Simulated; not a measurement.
## MgH4Cl2O2, a database entry at a rescaled volume

```
CELL_PARAMETERS angstrom
3.68440 4.25269 0.00000
3.68440 -4.25269 0.00000
0.54031 0.00000 -3.58107
ATOMIC_POSITIONS crystal
Mg 0.00000 0.00000 0.00000
Cl 0.23723 0.23723 0.44120
Cl 0.76277 0.76277 0.55880
O 0.23420 0.76580 0.00000
O 0.76580 0.23420 0.00000
H 0.40955 0.80195 0.97700
H 0.19805 0.59045 0.02300
H 0.59045 0.19805 0.02300
H 0.80195 0.40955 0.97700
```

Single point with PBE, no spin polarisation. Cutoff 420 eV, PAW datasets, 5×5×7 Γ-centred k mesh, fermi-dirac filling (width 0.1 eV).

(1) What does the stress say?

(2) Which atom feels the largest force, and which way?

(3) What is the character of the valence top and the conduction bottom?

(4) What is the formation energy?

(5) How is the charge shared?

(6) Is there a gap, and of what kind?

Origin: a database entry at a rescaled volume.

Results:

(1) The pressure is 3.2 GPa (compression positive), so with the atoms held at these fractions the cell would first expand. The principal stresses 0.2, 4.5, 4.9 GPa differ, so its shape would change too.

(2) The largest is on Cl2 (and as large on other atoms): 0.37 eV/Å, components (0.23, 0.00, 0.29). It makes 44° with the line to a nearest neighbour, H7 at 2.43 Å, pointing towards it.

(3) Within 0.7 eV of the edges, the states project mainly on Cl p (87 %) below the gap and on H s (40 %), Mg s (23 %) and O s (15 %) above it.

(4) -1.30 eV an atom against the elements' usual phases (free molecules for gases, crystals otherwise, with no correction for O₂ or N₂), so it is bound against them; other compounds may still compete. Relaxing would lower it.

(5) Bader charges in e: Mg +1.73, H +0.60, Cl -0.82, O -1.24. In the mean Mg gives up most and O takes most.

(6) The gap is 4.70 eV, indirect (the least direct gap found is 4.97 eV). A semilocal functional usually gives too small a gap.

Time and hardware: the run behind this (9 atoms in its input) took 1.9 min of wall time on one thread (processor not recorded). The program was a development build.
